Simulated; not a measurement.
The system is WN2.

```
W N
1.0
     1.44500    0.83427    5.46667
    -1.44500    0.83427    5.46667
     0.00000   -1.66854    5.46667
W N
1 2
Cartesian
  0.0000 0.0000 0.0000
  0.0000 0.0000 13.4972
  0.0000 0.0000 2.9028
```

```yaml
Program: an electronic-structure code
Task: single point
Functional: PBE
Potentials_or_basis: all-electron LAPW, scalar-relativistic
Cutoff: 427 eV (chosen from the basis error)
Basis_error_allowed: 0.001 eV/atom
k_mesh: 11 × 11 × 11
Occupations: fermi-dirac, width 0.05 eV
Spin: no spin polarisation
```

On this cell: pressure -19.0 GPa; largest force 0.345 eV/Å; band gap on the k mesh none (metal or under the smearing width).

The same run follows on a disturbed copy (atoms moved at random, drawn with an rms of 0.05 Å):

```xyz
3
Lattice="1.4450 0.8343 5.4667 -1.4450 0.8343 5.4667 0.0000 -1.6685 5.4667" Properties=species:S:1:pos:R:3 pbc="T T T"
W    -0.0067    0.0116   -0.0476
N    -0.0074    0.0210   13.4900
N    -0.0006   -0.0423    2.8945
```

Task: What changes?

Result: The energy (extrapolated to zero smearing) moves by -6.6 meV/atom; pressure -19.1 GPa; largest force 0.796 eV/Å; band gap on the k mesh none (metal or under the smearing width).

Forces on the atoms (eV/Å):
```
W   -0.002  0.028 -0.342
N    0.007  0.504 -0.249
N   -0.004 -0.533  0.592
```

Stress tensor (GPa, compression positive):
```
-16.60  -0.38  -0.02
 -0.38 -25.17  -0.43
 -0.02  -0.43 -15.63
```

Caveats: so large a pressure means that the cell lies far from this level's equilibrium, or that cutoff or potentials fall short (some runs).

Of two timed runs behind this (PBE single point; inputs of 3 atoms), the shorter took 42 s of wall time and the longer 4.6 min, on 2 threads of Intel Xeon at 2.7 GHz. Launch command: `dft run input.yaml --threads 2 --pin off --max-ram 6144MiB --backend cpu --events-out ev --progress --plain --runs-dir out`. The hosts were shared with other jobs. The program was a development build.
